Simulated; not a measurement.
## Relaxation of PtRh

These are results of DFT PBEsol, scalar-relativistic, plane waves, PAW, not measurements. Run with 420 eV cutoff, 18×18×18 k-mesh, Gaussian smearing of 0.10 eV, no spin polarisation.

What was changed: relaxed at 30 GPa.

Spin–orbit coupling is left out, which can shift energies with elements as heavy as these.

Other phases may be more stable at this pressure.

Input:

```yaml
crystal:
  lattice:
    - [1.3248701468, 0.7649141359, 4.3111804978]
    - [-1.3248701468, 0.7649141359, 4.3111804978]
    - [0.0, -1.5298282718, 4.3111804978]
  atoms:
    - { symbol: Rh, position: [0.5, 0.5, 0.5] }
    - { symbol: Pt, position: [0.0, 0.0, 0.0] }
basis:
  ecutwfc: 420
kpoints:
  mp_grid: { grid: [18, 18, 18] }
hamiltonian:
  xc: pbesol
scf:
  occupations: { method: gaussian, width: 0.1 }
output:
  forces: true
  stress: true
  eigenvalues: true
relax:
  adjacent_minimum: "off"
  f_tol: 0.008
  max_steps: 50
  cell: { stress_tol: 0.08, p_target: 30.0 }
```

F is the free energy. Steps run on the plane waves of an earlier cell, but the last one, and at times one on the way, on a freshly chosen basis, so a repeated geometry can differ a little in energy. The relaxation lowers the enthalpy F + PV at the target pressure, so F itself can rise.

Steps:

```
step F − F(1) (eV) largest force component (eV/Å) V (Å³/atom) P (GPa)
   1         0.0000                           0.000       13.107    30.99
   2        -0.0263                           0.000       13.178    28.63
   3        -0.0112                           0.000       13.137    29.99
   4        -0.0113                           0.000       13.137    29.99
```

Relaxed structure:

```
CELL_PARAMETERS angstrom
1.32574 0.76542 4.31522
-1.32574 0.76542 4.31522
0.00000 -1.53084 4.31522
ATOMIC_POSITIONS crystal
Rh 0.50000 0.50000 0.50000
Pt 0.00000 0.00000 0.00000
```

It takes space group R-3m (No. 166, trigonal). The conventional cell has a = 2.651 Å, b = 2.651 Å, c = 12.946 Å, α = 90.00°, β = 90.00°, γ = 120.00°. Rh (site symmetry -3m) is surrounded by 6 Pt at 2.65 Å and 6 Rh at 2.65 Å. Pt (site symmetry -3m) is surrounded by 6 Rh at 2.65 Å and 6 Pt at 2.65 Å.

The run converged. The run took roughly 60 core-seconds.